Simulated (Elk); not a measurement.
## Band structure of K

```
K
1.0
     4.41442    0.00000    0.00000
    -0.00151    4.41905    0.00000
    -2.14573   -2.18730    8.01012
K
2
Direct
  0.36881 0.62096 0.75064
  0.63119 0.37904 0.24936
```

Atom numbers follow the list: K1, K2.

The cell is the one relaxed in the Materials Project (mp-604325), not relaxed further here; entries there can be hypothetical.

Level of theory: Elk 11.2.3 with local patches, DFT, PBE, all-electron APW+lo, Dirac cores, scalar-relativistic bands with second-variational spin-orbit coupling.

Settings: a Γ-centred 7×7×4 k mesh, Fermi–Dirac smearing of 0.0544 eV, R·Kmax = 8 on the mean sphere radius, lmax = 10, no spin polarisation; local orbitals for empty d or f shells were added to the species files; no run of a second program bears this one out, and levels, gaps and moments can depend on Elk's basis and start; second-variational spin–orbit splittings of p shells run somewhat low.

Points in fractions of the reciprocal vectors of this cell: Γ (0, 0, 0), X (0.5, 0, 0), Y (0, 0.5, 0), Z (0, 0, 0.5), R2 (-0.5, -0.5, 0.5), T2 (0, -0.5, 0.5), U2 (-0.5, 0, 0.5). The path runs Γ–X–Y–Γ–Z–R2–Γ–T2–U2. Energies are in eV from the Fermi level; (×n) counts levels within 4 meV of each other, which need not be degenerate by symmetry.

(1) Metal or insulator at this level of theory?

(2) Tabulate bands 14 to 21, counted from the lowest band of the run, along the path.

Results:

(1) No gap opens: metallic or semimetallic.

(2) 
```tsv
k (1/Å)	point	band 14	band 15	band 16	band 17	band 18	band 19	band 20	band 21
0.00	Γ	-15.62	-15.62	-15.62	-2.08	-2.08	0.24	0.24	0.42
0.25		-15.63	-15.62	-15.62	-1.82	-1.82	0.19	0.19	0.87
0.49		-15.63	-15.62	-15.62	-1.07	-1.07	0.47	0.47	1.47
0.74	X	-15.63	-15.62	-15.62	-0.01	-0.01	0.17	0.17	1.00
0.99		-15.64	-15.62	-15.62	-0.63	-0.63	0.50	0.50	1.15
1.24		-15.65	-15.63	-15.63	-0.87	-0.87	0.29	0.29	1.97
1.49		-15.64	-15.62	-15.62	-0.63	-0.63	0.50	0.50	1.15
1.74	Y	-15.63	-15.62	-15.62	-0.01	-0.01	0.17	0.17	0.98
1.99		-15.63	-15.62	-15.62	-1.07	-1.07	0.46	0.46	1.46
2.23		-15.63	-15.62	-15.62	-1.82	-1.82	0.19	0.19	0.87
2.48	Γ	-15.62	-15.62	-15.62	-2.08	-2.08	0.24	0.24	0.42
2.68		-15.62	-15.62	-15.62	-1.91	-1.91	-0.66	-0.66	1.43
2.87	Z	-15.62	-15.62	-15.62	-1.43	-1.43	-1.42	-1.42	2.40
3.09		-15.63	-15.62	-15.62	-1.48	-1.48	-0.99	-0.99	2.14
3.30		-15.64	-15.63	-15.63	-1.16	-1.16	-0.22	-0.22	2.01
3.52		-15.65	-15.64	-15.64	-0.48	-0.48	0.78	0.78	1.96
3.73		-15.65	-15.64	-15.64	0.46	0.46	1.57	1.57	1.87
3.95	R2	-15.65	-15.65	-15.65	1.33	1.33	1.35	1.35	1.95
4.20		-15.66	-15.64	-15.64	0.17	0.17	1.67	1.67	1.82
4.45		-15.65	-15.63	-15.63	-1.02	-1.02	1.03	1.03	1.29
4.70		-15.63	-15.62	-15.62	-1.81	-1.81	0.53	0.53	0.57
4.95	Γ	-15.62	-15.62	-15.62	-2.08	-2.08	0.24	0.24	0.42
5.14		-15.63	-15.62	-15.62	-1.93	-1.93	0.17	0.17	0.71
5.32		-15.63	-15.62	-15.62	-1.50	-1.50	0.27	0.27	1.27
5.51		-15.63	-15.62	-15.62	-0.81	-0.81	0.57	0.57	1.13
5.69	T2	-15.63	-15.62	-15.62	0.00	0.00	0.17	0.17	0.97
5.94		-15.64	-15.63	-15.63	-0.62	-0.62	0.47	0.47	1.16
6.20		-15.65	-15.63	-15.63	-0.86	-0.86	0.26	0.26	2.00
6.45		-15.64	-15.62	-15.62	-0.62	-0.62	0.47	0.47	1.17
6.70	U2	-15.63	-15.62	-15.62	0.00	0.00	0.19	0.19	0.96
```

The Elk run behind this (2 atoms in its input) needed 8.2 min on one thread of Arm Neoverse V1. Command: `OMP_NUM_THREADS=1 elk`. The host was shared with other jobs.
